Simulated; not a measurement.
Runs of the program on EuZn2Sb2. It takes space group P-3m1 (No. 164, trigonal). Conventional cell: a = 4.511 Å, b = 4.511 Å, c = 7.523 Å, α = 90.00°, β = 90.00°, γ = 120.00°. Eu (site symmetry -3m) has 6 Sb at 3.29 Å and 6 Zn at 3.77 Å as nearest neighbours. Sb (site symmetry 3m) is surrounded by 4 Zn at 2.70 to 2.79 Å. Zn (site symmetry 3m) is surrounded by 4 Sb at 2.70 to 2.79 Å. The cell is a database's computed one.

```csv
cell,target pressure (GPa),gap on the mesh (eV),pressure (GPa),moment (μB)
relaxed to 20 GPa,20,none,20.0,6.88
relaxed to 2 GPa,2,none,2.0,6.92
relaxed to 5 GPa,5,none,5.0,6.92
relaxed,0,none,0.0,(a)
relaxed to 10 GPa,10,none,10.0,6.91
relaxed to 30 GPa,30,none,30.0,6.84
```

Alike in all rows: task relaxation of cell and atoms; level PBEsol; potentials or basis built-in PAW; spin collinear, ferromagnetic start; k mesh 7 × 7 × 4; cutoff (eV) 420; smearing fermi-dirac 0.05 eV.

**Question.** Estimate the missing entries.

**Answer.** (a) 6.93.

Caveats: the plane-wave basis is chosen anew once the cell has moved, so the energies of steps on either side of that aren't comparable; spin-orbit coupling is left out, which moves the levels of the heavy elements; a cell with one magnetic atom can't hold antiferromagnetic order, which such compounds often take; without U or exact exchange the f levels are misplaced, which can close gaps and shift moments and volumes; the PAW data sets come from PBE, with cores solved anew for the run's functional, which leaves a small shift of forces and pressure.

A k mesh can miss the band edges, and the runs leave out spin-orbit coupling on Eu, Sb.

A gap of «none» marks a metal or a gap under the smearing width.

Timing: 6 timed runs behind this (PBEsol cell relaxation; inputs of 5 atoms) needed 33 s to 3.3 min of wall time each (median 58 s), on 1 to 2 threads of AMD EPYC 9R45 (Zen 5) or Intel Xeon at 2.3 GHz. Launch command of the longest: `dft run input.yaml --threads 1 --pin off --max-ram 3584MiB --backend cpu --events-out ev --progress --plain --runs-dir out`. The hosts were shared, so the times are rough. The program was a development build.
